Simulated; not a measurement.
# BaNbNO$_{2}$: what symmetry allows forces and stress to be

```
Ba Nb N O
1.0
     4.16900    0.00000    0.00000
     0.00000    4.16900    0.00000
     0.00000    0.00000    4.15121
Ba Nb N O
1 1 1 2
Direct
  0.00000 0.00000 0.00000
  0.50000 0.50000 0.50000
  0.55397 0.50000 0.00000
  0.00000 0.50000 0.50000
  0.50000 0.00000 0.50000
```

Computed with DFT PBEsol, scalar-relativistic, plane waves, PAW.

Settings: cutoff 420 eV, Γ-centred mesh 8×8×8 on the computed 5-atom cell, Gaussian smearing of 0.10 eV; no spin polarisation.

This distorted cell has space group Pmm2, with 4 operations.

Problem. Without a calculation: in which directions can each atom feel a force?

Solution. A force must be left unchanged by every operation that keeps its atom in place, so it lies in the space that those operations leave fixed. Atoms that the group maps onto each other feel forces of one size.
| atom | site symmetry | operations at the site | equivalent to atom | allowed force (Cartesian) |
| --- | --- | --- | --- | --- |
| Ba1 | mm2 | 4 | 1 | along (1.00, 0.00, 0.00) |
| Nb2 | mm2 | 4 | 2 | along (1.00, 0.00, 0.00) |
| N3 | mm2 | 4 | 3 | along (1.00, 0.00, 0.00) |
| O4 | mm2 | 4 | 4 | along (1.00, 0.00, 0.00) |
| O5 | mm2 | 4 | 5 | along (1.00, 0.00, 0.00) |

That leaves 5 independent force components of 15, tied by 1 condition that the forces sum to zero, so 4 remain. A relaxation in this cell that keeps the symmetry moves the atoms in these directions alone.

Problem. And the stress tensor?

Solution. It must be invariant under the point group, which leaves 3 independent components: yz, xz, xy vanish.

Problem. Do the computed values obey this?

Solution. Yes. Forces (eV/Å):
```
Ba1  0.007  0.000  0.000
Nb2 -0.001  0.000  0.000
N3  -0.957  0.000  0.000
O4   1.108  0.000  0.000
O5  -0.157  0.000  0.000
```

Stress (GPa, compression positive, xx yy zz yz xz xy): -8.98 -9.31 -11.60 0.00 0.00 0.00. The program imposes the same operations on density, forces and stress, so this confirms the analysis and is no independent test of the calculation.

Timing: the PBEsol single point behind this (5 atoms in its input) took 19 s (wall time) on one thread (processor not recorded). The program was a development build.
